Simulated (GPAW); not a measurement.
ScS, 2 atoms in the cell. It takes space group Fm-3m (No. 225, cubic). The conventional cell has a = 5.166 Å, b = 5.166 Å, c = 5.166 Å, α = 90.00°, β = 90.00°, γ = 90.00°. Sc (site symmetry m-3m) is surrounded by 6 S at 2.58 Å. S (site symmetry m-3m) is surrounded by 6 Sc at 2.58 Å. 

| Quantity | Value |
| --- | --- |
| Program | GPAW 26.7.0 |
| Task | single point |
| Functional | PBE |
| Potentials or basis | GPAW PAW data sets (gpaw-data 1.2.1) |
| Cutoff | 600 eV |
| Basis | pw |
| k mesh | 9 × 9 × 9 |
| Occupations | gaussian, width 0.025 eV |
| Spin | no spin polarisation |
| Maxiter | 150 |

Potentials or basis: GPAW PAW data sets (gpaw-data 1.2.1), pw.

Command:

```sh
$ OMP_NUM_THREADS=1 python run.py
```

Hardware: 1 thread of Arm Neoverse V2, on a shared host.

Question: Estimate the wall time of this run.

Answer: It took 13 s on 1 thread of Arm Neoverse V2, with other jobs on the host, peak memory 0.15 GiB. Counts: scf iterations 9, plane waves 1167, bands 19, k points 35.
